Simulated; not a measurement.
Crystal: Zr2CN.

```
Zr N C
1.0
     1.64498    0.94973    5.37262
    -1.64498    0.94973    5.37262
     0.00000   -1.89946    5.37262
Zr N C
2 1 1
Direct
  0.25093 0.25093 0.25093
  0.74907 0.74907 0.74907
  0.50000 0.50000 0.50000
  0.00000 0.00000 0.00000
```

The cell comes from a database or a generator and needn't be the stable form of this composition.

| Item | Value |
| --- | --- |
| Program | unnamed code |
| Task | relaxation of cell and atoms |
| Functional | HSE06 |
| Potentials or basis | built-in PAW |
| Cutoff | 420 eV (not typed: the program's choice for these potentials) |
| k mesh | 6 × 6 × 6 |
| Occupations | fermi-dirac, width 0.05 eV |
| Spin | no spin polarisation |

At the start: volume 12.59 Å³/atom.

Question: Where does the relaxation end?

Answer: It ends after 7 steps and the volume is 12.39 Å³/atom (-1.6 %); space group R-3m (No. 166, to 0.05 Å).

Step by step:
```tsv
step	energy change (eV)	largest force (eV/Å)	volume (Å³)
1	0.0000	0.0230	50.36
2	-0.0025	0.0746	48.87
3	-0.0104	0.0451	49.55
4	-0.0110	0.0033	49.56
5	-0.0110	0.0160	49.58
6	-0.0110	0.0004	49.58
7	-0.0101	0.0005	49.58
```

Final structure:
```
Zr N C
1.0
     1.63775    0.94555    5.33577
    -1.63775    0.94555    5.33577
     0.00000   -1.89111    5.33577
Zr N C
2 1 1
Direct
  0.25076 0.25076 0.25076
  0.74924 0.74924 0.74924
  0.50000 0.50000 0.50000
  0.00000 0.00000 0.00000
```

Caveat: the k mesh is coarse (spacing up to 0.37 Å⁻¹), so the values aren't converged, least of all with exact exchange; the plane-wave basis is chosen anew once the cell has moved, so the energies of steps on either side of that aren't comparable; the PAW data sets come from PBE, with cores solved anew for the run's functional, which leaves a small shift of forces and pressure.

Cost: the HSE06 cell relaxation behind this (4 atoms in its input) needed 2.9 min of wall time on one NVIDIA H100 GPU, with 2 threads of AMD EPYC 7R13 (Zen 3). The host was shared, and the program was a development build.
